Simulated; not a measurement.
Wanted: the native input for a run.

```
Task                : relaxation of cell and atoms
Functional          : RPBE
Potentials or basis : built-in PAW
Cutoff              : 420 eV (not typed: the program's choice for these potentials)
k mesh              : 8 × 8 × 8
Occupations         : fermi-dirac, width 0.05 eV
Spin                : no spin polarisation
```

The system is HgSe.

```
Hg Se
1.0
     0.00000    2.90461    2.90461
     2.90461    0.00000    2.90461
     2.90461    2.90461    0.00000
Hg Se
1 1
Direct
  0.00000 0.00000 0.00000
  0.50000 0.50000 0.50000
```

Measurements of this composition are mostly on another form, of space group No. 216.

One way to write it, as run:

input.yaml

```yaml
crystal:
  lattice:
    - [0.0, 2.904612, 2.904612]
    - [2.904612, 0.0, 2.904612]
    - [2.904612, 2.904612, 0.0]
  atoms:
    - { symbol: Hg, position: [0.0, 0.0, 0.0] }
    - { symbol: Se, position: [0.5, 0.5, 0.5] }
hamiltonian:
  xc: rpbe
  pseudopotentials: { kind: paw }
kpoints:
  mp_grid: { grid: [8, 8, 8] }
scf:
  occupations: { method: fermi_dirac, width: 0.05 }
output:
  forces: true
  stress: true
  eigenvalues: true
relax:
  f_tol: 0.01
  max_steps: 40
  cell: { stress_tol: 0.05 }
```

Potentials or basis: built-in PAW.

The run is started by

```sh
$ dft run input.yaml --threads 2 --pin off --max-ram 5632MiB --backend cpu --events-out ev --progress --plain --runs-dir out
```

It gave:

The relaxed volume is 25.38 Å³/atom and the relaxed cell is a = 4.156 Å, b = 4.156 Å, c = 4.156 Å, α = 60.00°, β = 60.00°, γ = 60.00°. The space group after relaxing (to 0.05 Å) is Fm-3m (No. 225), the energy gained by relaxing is 4.9 meV/atom and the ionic steps are 5. The pressure after relaxing is 0.0 GPa and the band gap on the k mesh is none (metal or under the smearing width).

Caveat: the plane-wave basis is chosen anew once the cell has moved, so the energies of steps on either side of that aren't comparable; the PAW data sets come from PBE, with cores solved anew for the run's functional, which leaves a small shift of forces and pressure.

Wall time 5.4 s on 2 threads of Arm Neoverse V1, on a shared host, peak memory 0.34 GiB.
